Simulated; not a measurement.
Runs of the program on HfTe2. Symmetry: P-3m1, No. 164, trigonal system. The conventional cell has a = 3.992 Å, b = 3.992 Å, c = 7.032 Å, α = 90.00°, β = 90.00°, γ = 120.00°. Hf (site symmetry -3m) is surrounded by 6 Te at 2.89 Å. Around Te (site symmetry 3m) lie 3 Hf at 2.89 Å. The cell is a database's computed one.

| task | level | potentials or basis | cell | k mesh | cutoff (eV) | points for each segment of the path | gap on the mesh (eV) | pressure (GPa) | V0 of scaled cells (Å³/atom) | B0 (GPa) |
| --- | --- | --- | --- | --- | --- | --- | --- | --- | --- | --- |
| equation of state | revPBE+D3(BJ) | built-in PAW | as given | 8 × 8 × 4 | 420 | - | - | - | (a) | 63 |
| phonons | PBEsol | built-in PAW | as given | 7 × 7 × 3 | 420 | - | none | - | - | - |
| band structure | BPBE | built-in PAW | as given | 8 × 8 × 4 | 420 | 14 | none | 0.6 | - | - |
| equation of state | PBEsol | PseudoDojo PBEsol stringent | as given | 8 × 8 × 4 | 1796 | - | - | - | 31.28 | 63 |
| relaxation of cell and atoms | LDA | built-in PAW | relaxed | 8 × 8 × 4 | 420 | - | none | 0.0 | - | - |

Alike in all rows: no spin polarisation; smearing fermi-dirac 0.05 eV.

**Question.** Estimate the missing entries.

**Answer.** (a) 31.33.

Caveats: the PAW data sets come from PBE, with cores solved anew for the run's functional, which leaves a small shift of forces and pressure (some runs); the cell was scaled at fixed shape and fractional positions, which overstates the stiffness of a crystal with free parameters, most of all of layers and chains (some runs); this functional lacks dispersion, which binds the layers, so the pressure and a relaxed spacing across them are unreliable (some runs); the potentials were made for another functional, which shifts forces and pressure (some runs); spin-orbit coupling is left out, which moves the levels of the heavy elements (some runs); the plane-wave basis is chosen anew once the cell has moved, so the energies of steps on either side of that aren't comparable (some runs).

A k mesh can miss the band edges, and the runs leave out spin-orbit coupling on Hf, Te.

A gap of «none» marks a metal or a gap under the smearing width.

Runs at the PBE level aren't shown here.

Wall time of the runs: BPBE band structure (3 atoms), 14 s; revPBE+D3(BJ) equation of state (3 atoms), 30 s; LDA cell relaxation (3 atoms), 32 s; PBEsol phonon run, 45 s; PBEsol equation of state (3 atoms), 4.5 min. They ran on 2 threads of Arm Neoverse V1. Each time covers all that its run computed. The hosts were shared, so the times are rough. The program was a development build.
